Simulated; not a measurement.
Debugging relaxations under a series of pressures of ZrO2, space group P4_2/nmc (the Python package of the program (0.2.0)).

Input file `zro2.xyz`:
```text
6
Lattice="3.5961 0.0 0.0 0.0 3.5961 0.0 0.0 0.0 5.177" Properties=species:S:1:pos:R:3 pbc="T T T"
Zr    0.00000000    0.00000000    0.00000000
Zr    1.79805000    1.79805000    2.58850000
O     0.00000000    1.79805000    1.05093100
O     0.00000000    1.79805000    3.63943100
O     1.79805000    0.00000000    1.53756900
O     1.79805000    0.00000000    4.12606900
```

Script `compress_zro2.py`:
```python
# -*- coding: utf-8 -*-
import dft as az
import numpy as np

def edges_and_angles(cell):
    cell = np.asarray(cell)
    a, b, c = np.linalg.norm(cell, axis=1)
    cosines = cell[1] @ cell[2] / (b * c), cell[0] @ cell[2] / (a * c), cell[0] @ cell[1] / (a * b)
    return (a, b, c, *np.degrees(np.arccos(cosines)))


def main():
    structure = az.Crystal.from_extxyz("zro2.xyz")

    model = (
        structure.calculation()
        .functional(az.Functional.PBE)
        .pseudopotentials("paw")
        .basis(41 * az.Ry)
        .kpoints(mesh=(6, 6, 4), center="gamma")
        .occupations(az.OccupationsMethod.FIXED)
    )

    rows = []
    for pressure in [0, 10, 20, 30, 40]:
        out = model.relax(cell=True, pressure=pressure, max_steps=30, fix_cell=["abc"]).run(threads=1)
        cell = out.lattice.cell_ang
        n_atoms = len(out.lattice.sites)
        volume = abs(np.linalg.det(cell)) / n_atoms
        enthalpy = out.report["free_energy_ev"] / n_atoms + pressure * volume / 160.21766
        rows.append((pressure, volume, enthalpy, *edges_and_angles(cell)))
        print(f"{pressure} GPa done: {volume:.4f} A^3/atom")

    print(" P (GPa)  V (A^3/atom)  H (eV/atom)     a       b       c")
    for row in rows:
        print("{:8.1f} {:12.4f} {:14.5f} {:7.4f} {:7.4f} {:7.4f}".format(*row[:6]))
    p, v = np.array([row[0] for row in rows], float), np.array([row[1] for row in rows])
    print("mean bulk modulus between rows (GPa):", np.round(-np.diff(p) / np.diff(np.log(v)), 1))


if __name__ == "__main__":
    main()
```

`python compress_zro2.py` gives:
```text
Traceback (most recent call last):
  File "compress_zro2.py", line 42, in <module>
    main()
    ~~~~^^
  File "compress_zro2.py", line 26, in main
    out = model.relax(cell=True, pressure=pressure, max_steps=30, fix_cell=["abc"]).run(threads=1)
          ~~~~~~~~~~~^^^^^^^^^^^^^^^^^^^^^^^^^^^^^^^^^^^^^^^^^^^^^^^^^^^^^^^^^^^^^^
  ...
dft.errors.InputError: .relax(fix_cell[0]='abc'): not one of a, b, c, alpha, beta, gamma, b/a, c/a, c/b, volume, angles, shape  [relax.cell.fix[]]
```
(Library frames cut from the traceback.)

Find the fault and give the corrected script.

The fault: unknown cell word. The change:

```diff
--- before
+++ after
@@ -25,3 +25,3 @@
     for pressure in [0, 10, 20, 30, 40]:
-        out = model.relax(cell=True, pressure=pressure, max_steps=30, fix_cell=["abc"]).run(threads=1)
+        out = model.relax(cell=True, pressure=pressure, max_steps=30).run(threads=1)
         cell = out.lattice.cell_ang
```

With that change:

Output of `python compress_zro2.py`:
```text
0 GPa done: 11.5446 A^3/atom
10 GPa done: 10.9353 A^3/atom
20 GPa done: 10.4857 A^3/atom
30 GPa done: 10.1254 A^3/atom
40 GPa done: 9.8236 A^3/atom
 P (GPa)  V (A^3/atom)  H (eV/atom)     a       b       c
     0.0      11.5446    -1774.64510  3.6209  3.6209  5.2832
    10.0      10.9353    -1773.94471  3.5721  3.5721  5.1419
    20.0      10.4857    -1773.27679  3.5315  3.5315  5.0446
    30.0      10.1254    -1772.63392  3.4963  3.4963  4.9698
    40.0       9.8236    -1772.01162  3.4651  3.4651  4.9089
mean bulk modulus between rows (GPa): [184.4 238.2 286.  330.5]
```

Notes:
- Absolute energies stand on the zero of these potentials, so only differences at equal settings mean something.
- No spin polarisation was allowed.
- At a fixed pressure a relaxation lowers the enthalpy F + PV, while F alone can rise.
- This is a high-temperature or high-pressure form, not the ambient phase.
- The starting cell is as deposited in a crystallographic database; the results hold for this polymorph, which needn't be the stable one.
- Symmetry holds the cell in this phase, whether or not it is the stable one at each pressure.
- Wall time of the script: 2.8 min on 1 thread of Intel(R) Xeon(R) Processor @ 2.30GHz, with other jobs on the host, peak memory 0.6 GiB.
